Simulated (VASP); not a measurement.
# ScAs (Fm-3m) in VASP: further runs

One crystal, ScAs, is run at these levels: PBE+D3(BJ); tasks: single point, relaxation of cell and atoms.

Everything below comes from runs of VASP 6.6.1. Logs are shortened: lines on timing, memory, paths and dates and some standing lists are left out, and cuts for length are marked.

## 1. Starting point

Symmetry: Fm-3m, No. 225, cubic system. The conventional cell has a = 5.484 Å, b = 5.484 Å, c = 5.484 Å, α = 90.00°, β = 90.00°, γ = 90.00°. Around Sc (site symmetry m-3m) lie 6 As at 2.74 Å. As (site symmetry m-3m) is surrounded by 6 Sc at 2.74 Å.

## 2. Single point, PBE+D3(BJ) (relaxed again under DFT PBE+D3(BJ), scalar-relativistic, plane waves, PAW)

The input, INCAR:

```
PREC     = Accurate       # precision mode
ENCUT    = 520            # plane-wave cutoff, eV
EDIFF    = 1E-6           # SCF threshold, eV
ISMEAR   = 0              # smearing method
SIGMA    = 0.1            # smearing width, eV
LREAL    = F              # projectors in reciprocal space
LASPH    = T              # aspherical terms in the spheres
NELM     = 80             # most SCF steps
ALGO     = Normal         # electronic algorithm
ISIF     = 2              # what is computed and relaxed
LWAVE    = F              # write WAVECAR
LCHARG   = F              # write CHGCAR
GGA      = PE             # functional
IVDW     = 12             # dispersion correction
NBANDS   = 15             # bands
```

The input, KPOINTS:

```
Automatic mesh
0
Gamma
  14 14 14
```

The input, POSCAR:

```
ScAs
1.0
    0.0000000000      2.7040004575      2.7040004575
    2.7040004575      0.0000000000      2.7040004575
    2.7040004575      2.7040004575      0.0000000000
Sc As
1 1
Direct
    0.0000000000      0.0000000000      0.0000000000
    0.5000000000      0.5000000000      0.5000000000
```

Potentials or basis: VASP PAW PBE potentials, release 64 (Sc_sv, As).

On the command line:

```console
$ cat potpaw_PBE.64/Sc_sv/POTCAR potpaw_PBE.64/As/POTCAR > POTCAR
$ mpirun -np 1 vasp_std > vasp.out
```

OUTCAR:

```text
PREC = Accurate
   ENCUT = 520
   EDIFF = 1E-6
   ISMEAR = 0
   LREAL = F
   LASPH = T
   NELM = 80
   ISIF = 2
   GGA = PE
   IVDW = 12
 IVDW          = 12

 ion  position               nearest neighbor table
   1  0.000  0.000  0.000-   2 2.70   2 2.70   2 2.70   2 2.70   2 2.70   2 2.70
   2  0.500  0.500  0.500-   1 2.70   1 2.70   1 2.70   1 2.70   1 2.70   1 2.70

  LATTYP: Found a face centered cubic cell.
 ALAT       =     5.4080009150

  Lattice vectors:

 A1 = (   0.0000000000,   2.7040004575,   2.7040004575)
 A2 = (   2.7040004575,   0.0000000000,   2.7040004575)
 A3 = (   2.7040004575,   2.7040004575,   0.0000000000)

Analysis of symmetry for initial positions (statically):
=====================================================================
 Subroutine PRICEL returns:
 Original cell was already a primitive cell.

 Routine SETGRP: Setting up the symmetry group for a
 face centered cubic supercell.

 Subroutine GETGRP returns: Found 48 space group operations
 (whereof 48 operations were pure point group operations)
 out of a pool of 48 trial point group operations.

The static configuration has the point symmetry O_h .

Analysis of symmetry for dynamics (positions and initial velocities):
=====================================================================
 Subroutine PRICEL returns:
 Original cell was already a primitive cell.

 Routine SETGRP: Setting up the symmetry group for a
 face centered cubic supercell.

 Subroutine GETGRP returns: Found 48 space group operations
 (whereof 48 operations were pure point group operations)
 out of a pool of 48 trial point group operations.

The dynamic configuration has the point symmetry O_h .

 Subroutine INISYM returns: Found 48 space group operations
 (whereof 48 operations are pure point group operations),
 and found     1 'primitive' translations

----------------------------------------------------------------------------------------

                                     Primitive cell

  volume of cell :      39.5412

  direct lattice vectors                    reciprocal lattice vectors
     0.000000000  2.704000457  2.704000457    -0.184911211  0.184911211  0.184911211
     2.704000457  0.000000000  2.704000457     0.184911211 -0.184911211  0.184911211
     2.704000457  2.704000457  0.000000000     0.184911211  0.184911211 -0.184911211

  length of vectors
     3.824034120  3.824034120  3.824034120     0.320275613  0.320275613  0.320275613

  position of ions in fractional coordinates (direct lattice)
     0.000000000  0.000000000  0.000000000
     0.500000000  0.500000000  0.500000000

  ion indices of the primitive-cell ions
   primitive index   ion index
                 1           1
                 2           2

----------------------------------------------------------------------------------------

 KPOINTS: Automatic mesh

Automatic generation of k-mesh.
 Grid dimensions read from file:
 generate k-points for:   14   14   14

 Generating k-lattice:

  Cartesian coordinates                     Fractional coordinates (reciprocal lattice)
    -0.013207944  0.013207944  0.013207944     0.071428571  0.000000000  0.000000000
     0.013207944 -0.013207944  0.013207944     0.000000000  0.071428571  0.000000000
     0.013207944  0.013207944 -0.013207944     0.000000000  0.000000000  0.071428571

  Length of vectors
     0.022876829  0.022876829  0.022876829

  Shift w.r.t. Gamma in fractional coordinates (k-lattice)
     0.000000000  0.000000000  0.000000000

 Subroutine IBZKPT returns following result:
 ===========================================

 Found    104 irreducible k-points:

 Following reciprocal coordinates:
            Coordinates               Weight
  0.000000  0.000000  0.000000      1.000000
  0.071429  0.000000  0.000000      8.000000
  0.142857  0.000000  0.000000      8.000000
  0.214286  0.000000  0.000000      8.000000
  0.285714  0.000000  0.000000      8.000000
  0.357143  0.000000  0.000000      8.000000
[... 16 lines left out ...]
  0.214286  0.142857  0.000000     24.000000
  0.285714  0.142857  0.000000     24.000000
 [... further k-points ...]
   k-points           NKPTS =    104   k-points in BZ     NKDIM =    104   number of bands    NBANDS=     15
   number of dos      NEDOS =    301   number of ions     NIONS =      2
   total plane-waves  NPLWV =  21952
   dimension x,y,z NGX =    28 NGY =   28 NGZ =   28
   dimension x,y,z NGXF=    56 NGYF=   56 NGZF=   56
   ions per type =               1   1
   NGX,Y,Z   is equivalent  to a cutoff of  12.17, 12.17, 12.17 a.u.
   NGXF,Y,Z  is equivalent  to a cutoff of  24.35, 24.35, 24.35 a.u.
 SYSTEM =  unknown system
   PREC   = accura    normal or accurate (medium, high low for compatibility)
   ISTART =      0    job   : 0-new  1-cont  2-samecut
   ICHARG =      2    charge: 1-file 2-atom 10-const
   ISPIN  =      1    spin polarized calculation?
   LNONCOLLINEAR =      F non collinear calculations
   LSORBIT =      F    spin-orbit coupling
   LASPH  =      T    aspherical Exc in radial PAW
   ENCUT  =  520.0 eV  38.22 Ry    6.18 a.u.   7.11  7.11  7.11*2*pi/ulx,y,z
   NELM   =     80;   NELMIN=  2; NELMDL= -5     # of ELM steps
   EDIFF  = 0.1E-05   stopping-criterion for ELM
   LREAL  =      F    real-space projection
   EDIFFG = 0.1E-04   stopping-criterion for IOM
   NSW    =      0    number of steps for IOM
   IBRION =     -1    ionic relax: 0-MD 1-quasi-New 2-CG
   NFREE  =      0    steps in history (QN), initial steepest desc. (CG)
   ISIF   =      2    stress and relaxation
   ISYM   =      2    0-nonsym 1-usesym 2-fastsym
   POTIM  = 0.5000    time-step for ionic-motion
   TEBEG  =    0.0;   TEEND  =   0.0 temperature during run
   PSTRESS=    0.0 pullay stress
   NELECT =      16.0000    total number of electrons
   NUPDOWN=      -1.0000    fix difference up-down
   EMIN   =  10.00;   EMAX   =-10.00  energy-range for DOS
   EFERMI =   0.00;   METHOD = LEGACY
   ISMEAR =     0;   SIGMA  =   0.10  broadening in eV -4-tet -1-fermi 0-gaus
   EFERMI_NEDOS =   21; number of points for ismear=-14 and -15
   IALGO  =     38    algorithm
   IMIX   =      4    mixing-type and parameters
     AMIX     =   0.40;   BMIX     =  1.00
     AMIX_MAG =   1.60;   BMIX_MAG =  1.00
  volume/ion in A,a.u.               =      19.77       133.42
  Fermi-wavevector in a.u.,A,eV,Ry     =   1.210872  2.288215 19.948996  1.466210
  Thomas-Fermi vector in A             =   2.346405
   LORBIT       =      0    0 simple, 1 ext, 2 COOP (PROOUT), +10 PAW based schemes
   GGA     = PE    functional components
   LHFCALC =     F    Hartree Fock is set to
   AEXX    =    0.0000 exact exchange contribution
   IVDW    =    12    specifies the selected vdW correction
   LEPSILON=     F    determine dielectric tensor
   LRPA    =     F    only Hartree local field effects (RPA)
 non-spin polarized calculation
 Gauss-broadening in eV      SIGMA  =   0.10
  energy-cutoff  :      520.00
  volume of cell :       39.54
 maximum number of plane-waves:      1090
   NGX = 15   NGY = 15   NGZ = 15

 number of electron      16.0000001 magnetization

 Free energy of the ion-electron system (eV)
  ---------------------------------------------------
  ext. energy  EPLUGINS =         0.00000000
  ---------------------------------------------------
  free energy    TOTEN  =       -13.64506636 eV

  energy without entropy =      -13.64335617  energy(sigma->0) =      -13.64421127

 E-fermi :   5.1322     XC(G=0): -10.5355

 val. band max:        5.1224840007   @ k =   0.4286   0.3571   0.0000
 cond. band min:       5.1478531558   @ k =  -0.0714   0.0714   0.0000
 fundamental gap:      0.0253691551
 Fermi energy:         5.1321543649

 k-point     1 :       0.0000    0.0000    0.0000
  band No.  band energies     occupation
      1     -44.2782      2.00000
      2     -22.8869      2.00000
      3     -22.8869      2.00000
      4     -22.8869      2.00000
      5      -6.6093      2.00000
      6       6.1757      0.00000
      7       6.1757      0.00000
      8       6.1757      0.00000
      9       6.1782      0.00000
     10       6.1782      0.00000
     11       6.1782      0.00000
     12       6.6384      0.00000
     13       6.6384      0.00000
     14      10.4817      0.00000
     15      14.2616      0.00000

 k-point     2 :       0.0714    0.0000    0.0000
  band No.  band energies     occupation
      1     -44.2778      2.00000
      2     -22.8923      2.00000
      3     -22.8873      2.00000
      4     -22.8873      2.00000
      5      -6.5447      2.00000
      6       5.3077      0.01303
      7       5.5365      0.00000
      8       5.5365      0.00000
      9       6.3077      0.00000
     10       6.3077      0.00000
     11       6.6643      0.00000
     12       7.2752      0.00000
     13       7.2752      0.00000
     14      10.8617      0.00000
     15      14.2420      0.00000

 k-point     3 :       0.1429    0.0000    0.0000
  band No.  band energies     occupation
      1     -44.2766      2.00000
      2     -22.9078      2.00000
      3     -22.8884      2.00000
      4     -22.8884      2.00000
      5      -6.3557      2.00000
      6       4.2018      2.00000
      7       4.8514      1.99993
      8       4.8514      1.99993
      9       6.4755      0.00000
     10       6.4755      0.00000
     11       6.8937      0.00000
     12       8.1609      0.00000
     13       8.1609      0.00000
     14      11.6458      0.00000
     15      14.1213      0.00000

 k-point     4 :       0.2143    0.0000    0.0000
  band No.  band energies     occupation
      1     -44.2748      2.00000
      2     -22.9300      2.00000
      3     -22.8901      2.00000
      4     -22.8901      2.00000
      5      -6.0584      2.00000
      6       3.0511      2.00000
      7       4.2637      2.00000
      8       4.2637      2.00000
      9       6.7355      0.00000
     10       6.7355      0.00000
     11       7.0625      0.00000
     12       9.0598      0.00000
     13       9.0598      0.00000
     14      11.9544      0.00000
     15      14.3633      0.00000
[... 307 lines left out ...]
 k-point    22 :       0.1429    0.1429    0.0000
  band No.  band energies     occupation
      1     -44.2760      2.00000
      2     -22.9052      2.00000
      3     -22.8937      2.00000
      4     -22.8937      2.00000
      5      -6.2836      2.00000
      6       3.7192      2.00000
      7       5.0316      1.84506
      8       5.0316      1.84506
      9       5.8004      0.00000
     10       6.7593      0.00000
     11       7.5702      0.00000
     12       7.5702      0.00000
     13       8.1581      0.00000
     14      12.4526      0.00000
     15      14.2543      0.00000

 k-point    23 :       0.2143    0.1429    0.0000
  band No.  band energies     occupation
      1     -44.2747      2.00000
      2     -22.9193      2.00000
      3     -22.8968      2.00000
      4     -22.8953      2.00000
      5      -6.0791      2.00000
      6       3.0719      2.00000
      7       4.5177      2.00000
      8       4.6926      2.00000
      9       5.8732      0.00000
     10       6.8793      0.00000
     11       7.6933      0.00000
     12       8.0298      0.00000
     13       8.7308      0.00000
     14      13.1926      0.00000
     15      14.1831      0.00000

 k-point    24 :       0.2857    0.1429    0.0000
  band No.  band energies     occupation
      1     -44.2729      2.00000
      2     -22.9394      2.00000
      3     -22.8995      2.00000
      4     -22.8969      2.00000
      5      -5.7859      2.00000
      6       2.3642      2.00000
      7       3.8651      2.00000
      8       4.2538      2.00000
      9       6.1320      0.00000
     10       7.1463      0.00000
     11       7.7730      0.00000
     12       8.5800      0.00000
     13       9.4895      0.00000
     14      12.9813      0.00000
     15      13.9036      0.00000

 [... further k-points ...]

------------------------ aborting loop because EDIFF is reached ----------------------------------------

 Edisp (eV)   -0.94528

 E8    (eV) :    -0.4308

  FORCE on cell =-STRESS in cart. coord.  units (eV):
  Direction    XX          YY          ZZ          XY          YZ          ZX
  --------------------------------------------------------------------------------------
  -------------------------------------------------------------------------------------
  Total       0.07070     0.07070     0.07070     0.00000    -0.00000     0.00000
  in kB       2.86459     2.86459     2.86459     0.00000    -0.00000     0.00000
  external pressure =        2.86 kB  Pullay stress =        0.00 kB

 VOLUME and BASIS-vectors are now :
 -----------------------------------------------------------------------------
  energy-cutoff  :      520.00
  volume of cell :       39.54
      direct lattice vectors                 reciprocal lattice vectors
     0.000000000  2.704000457  2.704000457    -0.184911211  0.184911211  0.184911211
     2.704000457  0.000000000  2.704000457     0.184911211 -0.184911211  0.184911211
     2.704000457  2.704000457  0.000000000     0.184911211  0.184911211 -0.184911211

 POSITION                                       TOTAL-FORCE (eV/Angst)
 -----------------------------------------------------------------------------------
      0.00000      0.00000      0.00000        -0.000000      0.000000     -0.000000
      2.70400      2.70400      2.70400         0.000000     -0.000000      0.000000
 -----------------------------------------------------------------------------------
    total drift:                               -0.000000      0.000000      0.000000

  FREE ENERGIE OF THE ION-ELECTRON SYSTEM (eV)
  ---------------------------------------------------
  free  energy   TOTEN  =       -14.5903455150 eV

  energy  without entropy=      -14.5886353283  energy(sigma->0) =      -14.58949042
```

Run time: 36 s. Hardware: 1 thread of AMD EPYC 9R14 (Zen 4), shared host; peak memory 0.18 GiB.

What came out:

| Property | Result |
| --- | --- |
| Free energy | -14.5903 eV |
| Pressure | 0.3 GPa |
| Band gap on the k mesh | none (metal or under the smearing width) |
| Dispersion energy per atom | -0.473 eV |

Levels at points of the mesh, in eV from the Fermi level:
```
           k point  band 5  band 6  band 7  band 8  band 9  band 10  band 11  band 12
(0.00, 0.00, 0.00)  -11.74    1.04    1.04    1.04    1.05     1.05     1.05     1.51
(0.50, 0.00, 0.00)   -9.96   -4.94   -1.96   -1.96    2.64     2.64     3.10     4.27
(0.50, 0.50, 0.00)  -10.13   -3.74   -0.89   -0.89   -0.57     2.20     3.08     3.08
```

Caveat: pairwise dispersion overbinds metals, which lowers pressure and volume.

(Continued in part 2 of 2.)
